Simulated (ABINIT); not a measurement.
# CaClF (Rorisite) in ABINIT: the effect of functional

The system is CaClF (Rorisite).

```
CELL_PARAMETERS angstrom
3.89400 0.00000 0.00000
0.00000 3.89400 0.00000
0.00000 0.00000 6.81800
ATOMIC_POSITIONS crystal
Ca 0.00000 0.50000 0.80380
Ca 0.50000 0.00000 0.19620
Cl 0.00000 0.50000 0.35680
Cl 0.50000 0.00000 0.64320
F 0.50000 0.50000 0.00000
F 0.00000 0.00000 0.00000
```

Alike in all runs:

| Property | Result |
| --- | --- |
| Program | ABINIT 10.8.3 (patched build) |
| Task | band structure |
| Potentials or basis | JTH PAW PBE v2.0 |
| Cutoff | 816 eV |
| k mesh | 7 × 7 × 4 |
| Occupations | fermi-dirac, width 0.05 eV |
| Spin | no spin polarisation |

```tsv
functional	gap on the mesh (eV)	pressure (GPa)	largest force (eV/Å)
LDA	5.39	-5.9	0.32
PBEsol	5.52	-2.5	0.16
BLYP	5.68	3.2	0.02
AM05	5.58	-1.2	0.14
r2SCAN	6.27	-1.2	0.14
SCAN	?	?	?
```

Task: What does the run with functional SCAN give?

Result: gap on the mesh 6.29 eV; pressure -1.8 GPa; largest force 0.20 eV/Å.

Caveats: the PAW data sets were made with another functional, which shifts forces and pressure a little.

Runs at the PBE level aren't shown here.

Wall times with 6 atoms in the input: LDA band structure, 3.6 min; BLYP band structure, 3.6 min; AM05 band structure, 3.6 min; PBEsol band structure, 3.7 min; r2SCAN band structure, 9.5 min; SCAN band structure, 9.5 min. They ran on 4 MPI ranks of Arm Neoverse V1. This isn't a like-for-like benchmark. The hosts were shared with other jobs.
